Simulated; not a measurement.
Gradients around a point defect in BaH2 with an H vacancy

Defect: an H vacancy, cell charge +1, 23 atoms; a supercell of BaH2 (space group Pnma) built from an entry of the Crystallography Open Database (COD), with all atoms left at the host's positions.

Space group Cm (No. 8); a = 13.5840, b = 8.3360, c = 10.3865 Å, β = 130.84°.

| site | Wyckoff | site symmetry | x | y | z |
| --- | --- | --- | --- | --- | --- |
| Ba1 | 2a | m | 0.0505 | 0.5000 | 0.1114 |
| Ba2 | 2a | m | 0.5505 | 0.5000 | 0.1114 |
| Ba3 | 4b | 1 | 0.8108 | 0.2500 | 0.6114 |
| Ba5 | 2a | m | 0.4392 | 0.0000 | 0.3886 |
| Ba6 | 2a | m | 0.4392 | 0.5000 | 0.3886 |
| Ba7 | 4b | 1 | 0.6995 | 0.2500 | 0.8886 |
| H9 | 2a | m | 0.0165 | 0.0000 | 0.8260 |
| H10 | 2a | m | 0.0165 | 0.5000 | 0.8260 |
| H11 | 4b | 1 | 0.5595 | 0.2500 | 0.3260 |
| H13 | 2a | m | 0.6905 | 0.0000 | 0.6740 |
| H14 | 2a | m | 0.6905 | 0.5000 | 0.6740 |
| H15 | 4b | 1 | 0.2335 | 0.2500 | 0.1740 |
| H17 | 2a | m | 0.3453 | 0.5000 | 0.0865 |
| H18 | 4b | 1 | 0.4913 | 0.2500 | 0.5865 |
| H20 | 2a | m | 0.2588 | 0.5000 | 0.4135 |
| H21 | 2a | m | 0.7588 | 0.5000 | 0.4135 |
| H22 | 4b | 1 | 0.9048 | 0.2500 | 0.9135 |

One atom of each set is listed; the run and its k-mesh use a cell of 23 atoms with edges of 8.89, 10.39, 7.97 Å.

The vacancy sits at fractional position (0.8453, 0.5000, 0.0865).

Level of theory: DFT, PBE, plane waves and PAW, scalar-relativistic, 420 eV cutoff, Γ-centred 3×3×3 k-points, Fermi–Dirac smearing 0.01 eV, cell charge +1.

C_Q = eQV_zz/h, which is 24.18 MHz for Q = 1 b and V_zz = 10²¹ V/m²; η = (V_xx − V_yy)/V_zz.

Moments used: Q(137Ba) = 236.0 mb; Q(2H) = 2.858 mb.

The last gradient column comes from a run on the pure host: its own cell of 12 atoms at the same lattice, PBE, 4×7×4 k-points, atoms as given. Small differences can come from the two k-meshes. The host run has forces up to 0.3 eV/Å, so its positions are off equilibrium and its gradients hang on them.

Problem. What gradients do the nuclei at and around the defect feel?

Solution. The run is not spin-polarised.

```csv
site,atoms alike,distance (Å),to the next image (Å),V_zz (10²¹ V/m²),η,C_Q (MHz),V_zz (η) in the pure host
Ba5,1,2.50,6.93,10.40,0.05,59.3,-7.18 (0.08)
Ba1,1,2.63,5.90,18.51,0.52,106,-7.18 (0.08)
Ba7,2,2.68,6.47,15.64,0.44,89.3,-7.18 (0.08)
H15,2,3.05,5.17,0.023,0.63,0.002,0.020 (0.44)
H11,2,3.09,6.18,0.023,0.31,0.002,0.020 (0.44)
H22,2,3.18,5.41,0.097,0.38,0.007,0.100 (0.33)
H13,1,4.67,5.33,0.020,0.53,0.001,0.020 (0.44)
Ba3,2,5.09,5.38,-6.85,0.18,-39.1,-7.18 (0.08)
```

The nearest sites are listed, then the nearest (where missing) and the farthest of each element: 8 of 17 sites, with |V_zz| up to 7.52 on the others.

Against the pure host, among the host's own atoms, the gradient tensor moves most on Ba5 at 2.50 Å, by 17.43 along its most changed direction (V_zz from -7.18 to 10.40); on Ba3, the farthest listed (5.09 Å), it moves by 0.69. On Ba1 and Ba7 the largest value lies along another axis than in the host, so the two V_zz can't be compared directly. On Ba5 the defect's part outweighs the host's, and V_zz turns sign along the same axis.

The defect repeats with the cell of 23 atoms, so it feels its images. Ba3 lies about as near to a second image as to the first, so V_zz and η there (zeros too) aren't those beside a lone defect. A uniform background compensates the cell's charge. Without spin–orbit coupling (the program notes it for Ba) the gradients can shift by some per cent, and by up to a factor of two, as the program warns. The neighbours have not yet relaxed around the defect (largest force 0.64 eV/Å), and relaxing can change the values around it severalfold.

Cost: of two timed runs behind this (inputs of 12 to 23 atoms), the shorter needed 19 s of wall time and the longer 64 s, on one thread of Arm Neoverse V1 or Arm Neoverse V2. Launch command of the longer: `dft run input.yaml --threads 1 --pin off --max-ram 2560MiB --backend cpu --events-out ev --progress --plain --runs-dir out`. The machines were shared with other jobs. The program was a development build.
